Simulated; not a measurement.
Compressing ScCu

Method: DFT PBEsol, scalar-relativistic, plane waves, PAW. Settings: 420 eV cutoff, 14×14×14 k-mesh, Gaussian smearing of 0.10 eV, no spin polarisation.

Starting point, cell and atoms relaxed:

```yaml
crystal:
  lattice:
    - [3.20939, 0.00000, 0.00000]
    - [0.00000, 3.20939, 0.00000]
    - [0.00000, 0.00000, 3.20939]
  atoms:
    - { symbol: Sc, position: [0.50000, 0.50000, 0.50000] }
    - { symbol: Cu, position: [0.00000, 0.00000, 0.00000] }
```

Cell and atoms are relaxed at each pressure within the symmetry of the start, at zero temperature, so transitions that lower the symmetry aren't seen. The k-mesh given is that at zero pressure and may differ at others. a, b and c are the lengths of the cell vectors above.

```tsv
P (GPa)	V (Å³/atom)	V/V0	a (Å)	b (Å)	c (Å)
-2	16.88	1.021	3.232	3.232	3.232
0	16.53	1.000	3.209	3.209	3.209
2	16.21	0.981	3.189	3.189	3.189
5	15.79	0.955	3.161	3.161	3.161
10	15.18	0.919	3.120	3.120	3.120
20	14.24	0.862	3.054	3.054	3.054
40	12.93	0.782	2.957	2.957	2.957
```

**Question.** What bulk modulus and pressure derivative fit these points?

**Answer.** A third-order Birch–Murnaghan fit gives B0 = 99 GPa and B0' = 4.0.

Cost: 7 of the runs behind this (inputs of 2 atoms) took 8.1 to 15 s of wall time each (median 13 s), on 1 to 2 threads of Intel Xeon Platinum 8259CL (Skylake/Cascade Lake), where recorded. For example: PBEsol cell relaxation, 13 s on 2 threads. Some hosts were shared with other jobs. The program was a development build.
